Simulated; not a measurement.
PtS2:

```
Pt S
1.0
     3.54320    0.00000    0.00000
    -1.77160    3.06850    0.00000
     0.00000    0.00000    5.03880
Pt S
1 2
Direct
  0.00000 0.00000 0.00000
  0.66667 0.33333 0.77300
  0.33333 0.66667 0.22700
```

Base run:

| Quantity | Value |
| --- | --- |
| Program | unnamed code |
| Functional | PBEsol |
| Potentials or basis | all-electron LAPW, scalar-relativistic |
| Cutoff | 274 eV (chosen from the basis error) |
| Basis error allowed | 0.002 eV/atom |
| k mesh | 9 × 9 × 5 |
| Occupations | fermi-dirac, width 0.05 eV |
| Spin | no spin polarisation |

Its results: band gap on the k mesh 0.96 eV, indirect (least direct gap 1.00 eV); pressure 6.4 GPa; largest force 0.951 eV/Å.

**Question.** After a change of settings the same cell gave: band gap on the k mesh 1.03 eV, indirect (least direct gap 1.07 eV); pressure 11.6 GPa; largest force 1.257 eV/Å. Which change was it?
A. functional from PBEsol to r2SCAN
B. functional from PBEsol to PBE
C. functional from PBEsol to LDA

**Answer.** B.

PBE binds less tightly than PBEsol, so the same cell stands under more pressure.

Caveats: spin-orbit coupling is left out, which moves the levels of the heavy elements; forces of over 1 eV/Å show positions far from the minimum, so gaps and moduli don't describe the material at rest (some runs).

Wall times with 3 atoms in the input: LDA band structure, 27 s; PBEsol band structure, 28 s; PBE band structure, 28 s; r2SCAN band structure, 31 s. They ran on 2 threads of AMD EPYC 7R43 (Zen 3). This isn't a like-for-like benchmark. The hosts were shared with other jobs. The program was a development build.
